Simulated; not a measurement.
Level of theory: DFT PBE, scalar-relativistic, plane waves, PAW. All cells share a 420 eV cutoff and Γ-centred k meshes spaced at most 0.3 Å⁻¹ (0.19 for metals, 2π included).

These are static lattice energies at zero pressure. Larger cells and other orderings weren't all tried, so the list isn't exhaustive. The k mesh leaves about 4 meV/atom of noise in metals. Spin–orbit coupling is left out. No run is spin-polarised.

4 distinct structures were compared, and only named types are asked about.

**Question.** Which is lower for Ta2Si, the cubic Laves (C15) or the fluorite structure, and by how much?

**Answer.** The fluorite structure, by 523 meV/atom. It takes 18.4 Å³/atom against 18.5.

Time and hardware: 7 of the runs behind this (PBE cell relaxation) took 8.6 s to 6.6 min of wall time each (median 77 s), on 1 to 4 threads of various Arm Neoverse and Intel Xeon processors (where recorded). Some shared hosts; development build.
